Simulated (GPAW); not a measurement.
# BiTeBr (P3m1) in GPAW: notebook, part 2 of 2

GPAW 26.7.0.

## 4. Equation of state, LDA

run.py reads:

```python
from ase import Atoms
from ase.eos import EquationOfState
from ase.io import Trajectory
from ase.units import GPa
from gpaw import GPAW, PW

atoms = Atoms(['Bi', 'Te', 'Br'],
              cell=[[4.3096251506, 0.0, 0.0],
                    [-2.1548125753, 3.7322448612, 0.0],
                    [0.0, 0.0, 6.80777322]],
              scaled_positions=[[0.0, 0.0, 0.00614795],
                                [0.3333333333, 0.6666666667, 0.26093199],
                                [0.6666666667, 0.3333333333, 0.73292006]],
              pbc=True)

traj = Trajectory('eos.traj', 'w')
volumes, energies = [], []
for x in [0.94, 0.96, 0.98, 1.0, 1.02, 1.04, 1.06]:
    a = atoms.copy()
    a.set_cell(atoms.cell * x**(1 / 3), scale_atoms=True)
    calc = GPAW(mode=PW(600),
                xc='LDA',
                kpts={'size': (6, 6, 3), 'gamma': True},
                occupations={'name': 'fermi-dirac', 'width': 0.05},
                nbands=25,
                convergence={'density': 1e-05, 'energy': 1e-05},
                maxiter=150,
                txt=f'eos-{x:.2f}.txt')
    a.calc = calc
    energies.append(a.get_potential_energy(force_consistent=True))
    volumes.append(a.get_volume())
    p = -a.get_stress()[:3].mean() / GPa
    calc.write(f'eos-{x:.2f}.gpw')
    traj.write(a)
    print(f'{x:.2f} {volumes[-1]:10.4f} A^3 {energies[-1]:14.6f} eV {p:9.3f} GPa', flush=True)

v0, e0, B = EquationOfState(volumes, energies, eos='birchmurnaghan').fit()
print(f'V0 = {v0:.4f} A^3, E0 = {e0:.6f} eV, B0 = {B / GPa:.2f} GPa')
```

Launch:

```sh
OMP_NUM_THREADS=1 python run.py
```

Hardware: 1 thread of Arm Neoverse V2, shared host.

Results (log left out):

```
Equilibrium volume                        : 34.47 Å³/atom
Bulk modulus at fixed shape and positions : 47 GPa
Pressure derivative of the bulk modulus   : 4.6
```

Energy against volume, from the lowest point:
```tsv
volume (Å³/atom)	energy (meV/atom)
34.310	0.00
35.040	1.21
35.770	6.52
36.500	15.48
37.230	27.68
37.960	42.75
38.690	60.37
```

Caveat: the cell was scaled at fixed shape and fractional positions, which overstates the stiffness of a crystal with free parameters, most of all of layers and chains; spin-orbit coupling is left out, which moves the levels of the heavy elements.

## 5. Single point, TB-mBJ

run.py reads:

```python
from ase import Atoms
from ase.dft.bandgap import bandgap
from ase.io import write
from gpaw import GPAW, PW

atoms = Atoms(['Bi', 'Te', 'Br'],
              cell=[[4.3096251506, 0.0, 0.0],
                    [-2.1548125753, 3.7322448612, 0.0],
                    [0.0, 0.0, 6.80777322]],
              scaled_positions=[[0.0, 0.0, 0.00614795],
                                [0.3333333333, 0.6666666667, 0.26093199],
                                [0.6666666667, 0.3333333333, 0.73292006]],
              pbc=True)

calc = GPAW(mode=PW(600),
            xc='TB09',
            kpts={'size': (6, 6, 4), 'gamma': True},
            occupations={'name': 'fermi-dirac', 'width': 0.05},
            nbands=25,
            convergence={'density': 1e-05, 'energy': 1e-05},
            eigensolver='cg',
            maxiter=150,
            txt='gpaw.txt')
atoms.calc = calc
energy = atoms.get_potential_energy()
calc.write('gs.gpw')
write('result.traj', atoms)
print('Fermi level:', round(calc.get_fermi_level(), 4), 'eV')
print(f'Gap: {bandgap(calc)[0]:.4f} eV, direct: {bandgap(calc, direct=True)[0]:.4f} eV')
```

Potentials or basis: GPAW PAW data sets for LDA (gpaw-data 1.2.1), pw.

Launch:

```sh
OMP_NUM_THREADS=1 python run.py
```

gpaw.txt:

```text
___ ___ ___ _ _ _
 |   |   |_  | | | |
 | | | | | . | | | |
 |__ |  _|___|_____|  26.7.0
 |___|_|

Input parameters:
  convergence: {density: 1e-05,
                energy: 1e-05}
  eigensolver: cg
  kpts: {gamma: True,
         size: (6, 6, 4)}
  maxiter: 150
  mode: {ecut: 600.0,
         name: pw}
  nbands: 25
  occupations: {name: fermi-dirac,
                width: 0.05}
  xc: TB09

System changes: positions, numbers, cell, pbc, initial_charges, initial_magmoms

Initialize ...

species:
  Bi:
    name:    Bismuth
    Z:       83.0
    valence: 15
    core:    68
    charge:  0.0  # [|e|]
    compensation charges:
      type: gauss
      rc: 0.38  # [Å]
      lmax: 2
    cutoffs:
      filter: 2.23  # [Å]
      core: 2.33  # [Å]
    projectors
    | kind |    occ | energy [eV] | rcut [Å] |
    |------|--------|-------------|----------|
    |   6s |  2.000 |     -14.665 |    1.286 |
    |   6p |  3.000 |      -4.777 |    1.275 |
    |   5d | 10.000 |     -27.225 |    1.349 |
    |    s |        |      12.546 |    1.286 |
    |    p |        |      22.434 |    1.275 |
    |    d |        |      -0.013 |    1.349 |

    Using partial waves for Bi as LCAO basis

  Te:
    name:    Tellurium
    Z:       52.0
    valence: 6
    core:    46
    charge:  0.0  # [|e|]
    compensation charges:
      type: gauss
      rc: 0.36  # [Å]
      lmax: 2
    cutoffs:
      filter: 2.09  # [Å]
      core: 3.17  # [Å]
    projectors
    | kind |    occ | energy [eV] | rcut [Å] |
    |------|--------|-------------|----------|
    |   5s |  2.000 |     -15.337 |    1.180 |
    |   5p |  4.000 |      -6.113 |    1.196 |
    |    s |        |      11.875 |    1.180 |
    |    p |        |      21.098 |    1.196 |
    |    d |        |       0.000 |    1.238 |

    Using partial waves for Te as LCAO basis

  Br:
    name:    Bromine
    Z:       35.0
    valence: 7
    core:    28
    charge:  0.0  # [|e|]
    compensation charges:
      type: gauss
      rc: 0.35  # [Å]
      lmax: 2
    cutoffs:
      filter: 1.98  # [Å]
      core: 2.38  # [Å]
    projectors
    | kind |    occ | energy [eV] | rcut [Å] |
    |------|--------|-------------|----------|
    |   4s |  2.000 |     -20.306 |    1.111 |
[... 31 lines left out ...]
   3:     0.16666667    0.00000000   -0.25000000          6/144
   4:     0.16666667    0.00000000    0.00000000          6/144
   5:     0.16666667    0.00000000    0.25000000          6/144
   6:     0.16666667    0.00000000    0.50000000          6/144
   7:     0.33333333   -0.16666667    0.00000000          6/144
   8:     0.33333333   -0.16666667    0.25000000         12/144
   9:     0.33333333   -0.16666667    0.50000000          6/144
          ...
  23:     0.50000000    0.50000000    0.50000000          3/144

Wave functions: Plane wave expansion
  Cutoff energy: 600.000 eV
  Number of coefficients (min, max): 3636, 3681
  Pulay-stress correction: 0.000000 eV/Ang^3 (de/decut=0.000000)
  Using FFTW library
  ScaLapack parameters: grid=1x1, blocksize=None
  Wavefunction extrapolation:
    Improved wavefunction reuse through dual PAW basis

Occupation numbers: Fermi-Dirac:
  width: 0.0500  # eV

Eigensolver
   CG(niter=4, rtol=3.0e-01)

Densities:
  Coarse grid: 25*25*40 grid
  Fine grid: 50*50*80 grid
  Total Charge: 0.000000

Density mixing:
  Method: separate
  Backend: msr1
  Linear mixing parameter: 0.05
  old densities: 10
  Width of damping distribution: 1.1
  Damping of long wavelength oscillations: 20

Hamiltonian:
  XC and Coulomb potentials evaluated on a 50*50*80 grid
  Using the TB09 Exchange-Correlation functional
  External potential:
    NoExternalPotential

XC parameters: TB09 with 2 nearest neighbor stencil

Number of atoms: 3
Number of atomic orbitals: 17
Number of bands in calculation: 25
Number of valence electrons: 28
Bands to converge: occupied

... initialized

Initializing position-dependent things.

Density initialized from atomic densities
Creating initial wave functions:
  17 bands from LCAO basis set
  8 bands from random numbers

             Br

         Te

       Bi

Atomic positions and initial magnetic moments

Positions:
   0 Bi     0.000000    0.000000    0.041854    ( 0.0000,  0.0000,  0.0000)
   1 Te    -0.000000    2.488163    1.776366    ( 0.0000,  0.0000,  0.0000)
   2 Br     2.154813    1.244082    4.989554    ( 0.0000,  0.0000,  0.0000)

Unit cell:
           periodic     x           y           z      points  spacing
  1. axis:    yes    4.309625    0.000000    0.000000    25     0.1493
  2. axis:    yes   -2.154813    3.732245    0.000000    25     0.1493
  3. axis:    yes    0.000000    0.000000    6.807773    40     0.1702

  Lengths:   4.309625   4.309625   6.807773
  Angles:   90.000000  90.000000 120.000000

Effective grid spacing dv^(1/3) = 0.1636

iter:   1 17443.643721
iter:   2 17444.042803   +1.41  -0.85
iter:   3 17447.233960   +0.56  -0.91
iter:   4 17446.758074   -0.20  -1.28
iter:   5 17448.271857   -0.98  -1.17
iter:   6 17449.575399   -1.23  -1.35
iter:   7 17451.463322   -1.38  -1.45
iter:   8 17452.151563   -1.74  -1.68
iter:   9 17453.019817   -1.78  -1.87
iter:  10 17451.251731   -1.85  -1.83
iter:  11 17451.779956   -2.17  -2.07
[... 8 lines left out ...]
iter:  20 17451.703072   -4.61  -2.87
iter:  21 17451.712802   -5.20  -3.01
iter:  22 17451.713323   -5.34  -3.00
iter:  23 17451.732183   -4.87  -3.18
iter:  24 17451.733972   -5.56  -3.41
iter:  25 17451.737112   -5.50  -3.54
iter:  26 17451.739009   -5.67  -4.08
iter:  27 17451.740483   -6.37  -4.50
iter:  28 17451.739900   -7.08  -4.59
iter:  29 17451.739911   -7.21  -4.66
iter:  30 17451.739997c  -7.36  -4.63
iter:  31 17451.739901c  -7.53c -4.65
iter:  32 17451.740427   -7.61c -5.00
iter:  33 17451.740207   -7.67c -4.92
iter:  34 17451.740403c  -7.90c -5.40c

Converged after 34 iterations.

Dipole moment: (-0.960293, 0.554425, -2.338582) |e|*Ang

Energy contributions relative to reference atoms: (reference = -839988.388206)

Kinetic:        +12.202146
Potential:       -8.727405
External:        +0.000000
XC:            +17451.516623
Entropy (-ST):   -0.000000
Local:           -3.250961
SIC:             +0.000000
--------------------------
Free energy:   +17451.740403
Extrapolated:  +17451.740403

Showing only first 2 kpts
 Kpt  Band  Eigenvalues  Occupancy
  0    12      2.67381    2.00000
  0    13      2.74098    2.00000
  0    14      5.33570    0.00000
  0    15      5.98366    0.00000

  1    12      2.70712    2.00000
  1    13      3.05351    2.00000
  1    14      5.21873    0.00000
  1    15      5.90317    0.00000

Fermi level: 4.22430

Gap: 1.769 eV
Transition (v -> c):
  (s=0, k=2, n=13, [0.00, 0.00, 0.50]) -> (s=0, k=2, n=14, [0.00, 0.00, 0.50])
No difference between direct/indirect transitions
Writing to gs.gpw (mode='')
```

stdout:

```text
Fermi level: 4.2243 eV
Gap: 1.7685 eV, direct: 1.7685 eV
```

Hardware: 1 thread of Arm Neoverse V1, shared host.

Results:

- Band gap on the k mesh: 1.77 eV, direct

Caveat: a model potential gives levels but no total energy; the PAW data sets were made with another functional, which shifts forces and pressure a little; spin-orbit coupling is left out, which as a rule narrows the gap of such compounds by several tenths of an eV.

## 6. Summary

```tsv
task	level	potentials or basis	k mesh	band path	band points	gap on the mesh (eV)	pressure (GPa)	largest force (eV/Å)
band structure	PBEsol	PAW data sets generated in the run's folder for this functional, pw	6 × 6 × 3	GMKGALHA,LM,KH	60	1.39	-1.2	0.11
band structure	LDA	the program's PAW data sets (release 1.2.1) made for this functional, pw	6 × 6 × 3	GMKGALHA,LM,KH	60	1.33	-2.4	0.20
equation of state	LDA	the program's PAW data sets (release 1.2.1) made for this functional, pw	6 × 6 × 3	-	-	-	-	-
single point	TB-mBJ	GPAW PAW data sets for LDA (gpaw-data 1.2.1), pw	6 × 6 × 4	-	-	1.77	-	-
```

Alike in all rows: no spin polarisation; cell as given; cutoff (eV) 600; smearing fermi-dirac 0.05 eV.

Caveats: spin-orbit coupling is left out, which as a rule narrows the gap of such compounds by several tenths of an eV (some runs); the mesh misses the band edges, which the band path finds closer together (some runs); this functional lacks dispersion, which binds the layers, so the pressure and a relaxed spacing across them are unreliable (some runs); the cell was scaled at fixed shape and fractional positions, which overstates the stiffness of a crystal with free parameters, most of all of layers and chains (some runs); spin-orbit coupling is left out, which moves the levels of the heavy elements (some runs); a model potential gives levels but no total energy (some runs); the PAW data sets were made with another functional, which shifts forces and pressure a little (some runs).

Absolute energies hang on the potentials; compare differences alone.

## 7. Against experiment

Step 2. Measured gap of BiTeBr: 0.6 eV (optical; quoted in “Strongly spin-orbit coupled two-dimensional electron gas emerging near the surface of polar semiconductors”, 2012, arxiv:1212.1552). This calculation gives 1.14 eV (+0.54 eV). Spin-orbit coupling on Bi, Br, Te is left out. The value is that of PBEsol, without temperature or zero-point motion. The cell is a database's relaxed one, not the measured one, which moves gaps too.

Step 3. Measured gap of BiTeBr: 0.6 eV (optical; quoted in “Strongly spin-orbit coupled two-dimensional electron gas emerging near the surface of polar semiconductors”, 2012, arxiv:1212.1552). This calculation gives 1.08 eV (+0.48 eV). Spin-orbit coupling on Bi, Br, Te is left out. The value is that of LDA, without temperature or zero-point motion. The cell is a database's relaxed one, not the measured one, which moves gaps too.

Step 5. Against the measured gap of BiTeBr, 0.6 eV (optical; quoted in “Strongly spin-orbit coupled two-dimensional electron gas emerging near the surface of polar semiconductors”, 2012, arxiv:1212.1552), the calculated 1.77 eV is off by +1.17 eV. So large a miss can be the level of theory's own, or it may mean another phase, state or a wrong row. Spin-orbit coupling on Bi, Br, Te is left out. The value is that of TB-mBJ on a finite k mesh, which can miss the band edges, without temperature or zero-point motion. The cell is a database's relaxed one, not the measured one, which moves gaps too.
